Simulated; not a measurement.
## MnZnTe2: what changed settings do

All trials start from this input:

```yaml
crystal:
  lattice:
    - [4.40469273, 0.0, 0.0]
    - [0.0, 4.40469273, 0.0]
    - [0.0, 0.0, 6.24945653]
  atoms:
    - { symbol: Mn, position: [0.0, 0.0, 0.0], spin: 4.0 }
    - { symbol: Zn, position: [0.5, 0.5, 0.5] }
    - { symbol: Te, position: [0.0, 0.5, 0.25980963] }
    - { symbol: Te, position: [0.5, 0.0, 0.74019037] }
basis:
  ecutwfc: 420
kpoints:
  mp_grid: { grid: [4, 4, 4] }
hamiltonian:
  xc: pbe
scf:
  occupations: { method: gaussian, width: 0.1 }
  lower_state_search: "off"
output:
  forces: true
  stress: true
  eigenvalues: true
  populations: true
magnetization:
  spin_polarized: true
```

Command:

```bash
dft run input.yaml --threads 1 --pin off --max-ram 1331MiB --backend cpu --events-out ev --progress --plain --runs-dir out
```

The run converges in 12 SCF iterations on 18 irreducible k-points: pressure 0.59 GPa, largest force 0.200 eV/Å, cell moment 4.99 μB.

The inputs are trials, many of them unsound on purpose. Their numbers show the effect of the settings and aren't properties of the material. Each trial's input is given as a difference from the reference's; energies are extrapolated to zero smearing where there is one, and pressure is positive in compression.

Problem. Trial 1:

```diff
 crystal:
   atoms:
-    - { symbol: Mn, position: [0.0, 0.0, 0.0], spin: 4.0 }
+    - { symbol: Mn, position: [0.0, 0.0, 0.0], spin: 4.71 }
 basis:
-  ecutwfc: 420
+  ecutwfc: 0
 kpoints:
-  mp_grid: { grid: [4, 4, 4] }
+  mp_grid: { grid: [4, 3, 3] }
+  band_path: { path: [VBM, CBM], npoints: 5 }
 hamiltonian:
-  xc: pbe
+  xc: pbesol
 scf:
+  n_extra_bands: 0
+  max_iter: 76
```

How does this run end?

Solution. The program refuses the input:

```text
Error: invalid value for `basis.ecutwfc`: must be finite and > 0; got 0 eV
```

Next try, with these keys changed back:

```diff
 basis:
-  ecutwfc: 0
+  ecutwfc: 420
```

The program refuses the input:

```text
Error: inconsistent input (scf.n_extra_bands): n_bands = 30 cannot host the net starting moment |Σ_I m_I| = 4.7100 μB: with N_el = 59 the majority spin channel must hold (N_el + |M|)/2 = 31.8550 electrons at no more than one per band — at least 32 bands (30 bands cap the reachable moment at 2·n_bands − N_el = 1.0000 μB) …
```

Problem. Trial 2:

```diff
 crystal:
   atoms:
-    - { symbol: Mn, position: [0.0, 0.0, 0.0], spin: 4.0 }
+    - { symbol: Mn, position: [0.0, 0.0, 0.0], spin: 4.71 }
 hamiltonian:
+  dispersion: d3bj
 scf:
+  convergence: { dr2_threshold: "1e-11 eV" }
```

How does this run end?

Solution. The run converges in 19 SCF iterations on 18 irreducible k-points: pressure -1.49 GPa, largest force 0.199 eV/Å, cell moment 4.99 μB.

Problem. Trial 3:

```diff
 crystal:
   atoms:
-    - { symbol: Mn, position: [0.0, 0.0, 0.0], spin: 4.0 }
+    - { symbol: Mn, position: [0.0, 0.0, 0.0] }
 basis:
-  ecutwfc: 420
+  ecutwfc: "34 Ry"
 kpoints:
-  mp_grid: { grid: [4, 4, 4] }
+  mp_grid: { grid: [1, 1, 1] }
 scf:
-  lower_state_search: "off"
 output:
-  populations: true
-magnetization:
-  spin_polarized: true
```

How does this run end?

Solution. The run converges in 16 SCF iterations on 1 irreducible k-point: energy 1.87 eV per atom above the reference, pressure -1.05 GPa, largest force 1.915 eV/Å, no gap.

Problem. Trial 4:

```diff
 crystal:
   atoms:
-    - { symbol: Mn, position: [0.0, 0.0, 0.0], spin: 4.0 }
+    - { symbol: Mn, position: [0.0, 0.0, 0.0], spin: 4.71 }
 basis:
-  ecutwfc: 420
+  ecutwfc: 330
 kpoints:
-  mp_grid: { grid: [4, 4, 4] }
+  mp_grid: { grid: [1, 3, 1] }
 hamiltonian:
+  hubbard: { sites: [{ species: Zn, l: d, u_eff: 0.88 }], projectors: atomic }
```

What happens?

Solution. The run converges in 12 SCF iterations on 2 irreducible k-points: pressure 4.35 GPa, largest force 0.830 eV/Å, cell moment 4.85 μB. It warns that the cutoff lies under the recommended one, 420 eV for these potentials; that the mesh lowers the symmetry. Under a U the state reached may not be the lowest.

Problem. Trial 5:

```diff
 crystal:
   atoms:
-    - { symbol: Mn, position: [0.0, 0.0, 0.0], spin: 4.0 }
+    - { symbol: Mn, position: [0.0, 0.0, 0.0], spin: 4.71 }
+  symmetry: { detect: false }
 basis:
-  ecutwfc: 420
+  ecutwfc: "9 Ha"
```

How does this run end?

Solution. The run converges in 13 SCF iterations on 36 irreducible k-points: energy 1.28 eV per atom above the reference, pressure 1.00 GPa (unreliable at so low a cutoff), largest force 0.086 eV/Å (unreliable too), gap on the sampled k-points 0.15 eV, cell moment 4.99 μB. It warns that the cutoff lies under the recommended one, 420 eV for these potentials.

Problem. Trial 6:

```diff
 crystal:
   atoms:
-    - { symbol: Mn, position: [0.0, 0.0, 0.0], spin: 4.0 }
+    - { symbol: Mn, position: [0.0, 0.0, 0.0], spin: 0.5 }
 basis:
-  ecutwfc: 420
+  ecutwfc: "24 Ry"
 kpoints:
-  mp_grid: { grid: [4, 4, 4] }
+  mp_grid: { grid: [1, 1, 1] }
+  band_path: { path: [VBM, CBM], npoints: 5 }
 hamiltonian:
+  pseudopotentials: { kind: nc }
 scf:
+  max_iter: 30
+  convergence: { dr2_threshold: "1e-11 eV" }
 magnetization:
-  spin_polarized: true
+  spin_polarized: false
```

How does this run end?

Solution. The program refuses the input:

```text
Error: inconsistent input (magnetization.spin_polarized): false but per-atom `spin:`, `per_species`, `initial_magnetization`, `magnetic_field`, or `spin_locking` is set
```

Problem. Trial 7:

```diff
 crystal:
   atoms:
-    - { symbol: Mn, position: [0.0, 0.0, 0.0], spin: 4.0 }
+    - { symbol: Mn, position: [0.0, 0.0, 0.0], spin: 4.71 }
 basis:
+  ecutrho_ratio: 12
 kpoints:
-  mp_grid: { grid: [4, 4, 4] }
+  mp_grid: { kspacing: 0.89 }
+accuracy: medium
```

How does this run end?

Solution. The run converges in 11 SCF iterations on 6 irreducible k-points: energy 188 meV per atom above the reference, pressure 1.19 GPa, largest force 0.262 eV/Å, no gap, cell moment 4.82 μB.

Problem. Trial 8:

```diff
 crystal:
   atoms:
-    - { symbol: Mn, position: [0.0, 0.0, 0.0], spin: 4.0 }
+    - { symbol: Mn, position: [0.0, 0.0, 0.0], spin: 4.71 }
 basis:
-  ecutwfc: 420
+  ecutwfc: 500
 kpoints:
-  mp_grid: { grid: [4, 4, 4] }
+  mp_grid: { grid: [2, 2, 2] }
 hamiltonian:
-  xc: pbe
+  xc: r2scan
 scf:
-  occupations: { method: gaussian, width: 0.1 }
+  occupations: { method: fermi_dirac, width: "0.02 Ry" }
+  convergence: { dr2_threshold: "1e-13 eV" }
```

What happens?

Solution. The run converges in 24 SCF iterations on 6 irreducible k-points: pressure 0.83 GPa, largest force 0.073 eV/Å, cell moment 4.83 μB. It warns that the state wasn't tested for a lower one.

Problem. Trial 9:

```diff
 crystal:
   atoms:
-    - { symbol: Mn, position: [0.0, 0.0, 0.0], spin: 4.0 }
+    - { symbol: Mn, position: [0.0, 0.0, 0.0], spin: -5.0 }
 kpoints:
-  mp_grid: { grid: [4, 4, 4] }
+  mp_grid: { kspacing: 1.1 }
 hamiltonian:
+  dispersion: d3bj
 scf:
-  occupations: { method: gaussian, width: 0.1 }
+  occupations: { method: cold }
```

How does this run end?

Solution. The run converges in 12 SCF iterations on 3 irreducible k-points: pressure -1.82 GPa, largest force 0.419 eV/Å, no gap, cell moment -4.54 μB. It warns that the state wasn't tested for a lower one.

Problem. Trial 10:

```diff
 crystal:
   atoms:
-    - { symbol: Mn, position: [0.0, 0.0, 0.0], spin: 4.0 }
+    - { symbol: Mn, position: [0.0, 0.0, 0.0], spin: 4.71 }
-basis:
-  ecutwfc: 420
+basis: {}
 hamiltonian:
-  xc: pbe
+  xc: revpbe
 output:
-  forces: true
+  forces: false
```

What does the program give?

Solution. The run converges in 12 SCF iterations on 18 irreducible k-points: pressure 1.90 GPa, gap on the sampled k-points 0.16 eV, cell moment 4.99 μB.